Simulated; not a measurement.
The system is FeI2.

```
I Fe
1.0
     4.04000    0.00000    0.00000
    -2.02000    3.49874    0.00000
     0.00000    0.00000    6.75000
I Fe
2 1
Direct
  0.66667 0.33333 0.75000
  0.33333 0.66667 0.25000
  0.00000 0.00000 0.00000
```

Base run:

```yaml
Program: an electronic-structure code
Functional: PBE
Potentials_or_basis: built-in PAW
Cutoff: "420 eV (not typed: the program's choice for these potentials)"
k_mesh: 8 × 8 × 4
Occupations: gaussian, width 0.05 eV
Spin: collinear spin, ferromagnetic start
Starting_moments: "[0.0, 0.0, 3.0] μB"
```

Its results: band gap on the k mesh none (metal or under the smearing width); pressure -1.2 GPa; net moment 4.00 μB per cell; site moments I +0.16; Fe +3.48 μB; largest force 0.586 eV/Å.

Question: The run is repeated on the same cell with these changes: functional from PBE to PBEsol; occupations from gaussian, width 0.05 eV to fermi-dirac, width 0.05 eV. What comes out?

Answer: Band gap on the k mesh none (metal or under the smearing width); pressure -3.7 GPa; net moment 4.00 μB per cell; site moments I +0.16; Fe +3.47 μB; largest force 0.758 eV/Å.

Caveats: the cell's inner coordinates are idealised or old, which leaves forces on the atoms; this functional lacks dispersion, which binds the layers, so the pressure and a relaxed spacing across them are unreliable; semilocal functionals often make such compounds metallic where correlation or magnetic order opens a gap, which also shifts bond lengths; spin-orbit coupling is left out, which moves the levels of the heavy elements (some runs); the PAW data sets come from PBE, with cores solved anew for the run's functional, which leaves a small shift of forces and pressure (some runs).

Wall time of the runs with 3 atoms in the input: PBE single point, 8.3 s on 2 threads of Intel Xeon Platinum 8488C (Sapphire Rapids); PBEsol band structure, 34 s on 2 threads of Intel Xeon Platinum 8175M (Skylake/Cascade Lake). Launch command: `dft run input.yaml --threads 2 --pin off --max-ram 5632MiB --backend cpu --events-out ev --progress --plain --runs-dir out`. The times give a sense of scale, and aren't a controlled comparison. The hosts were shared, so the times are rough. The program was a development build.
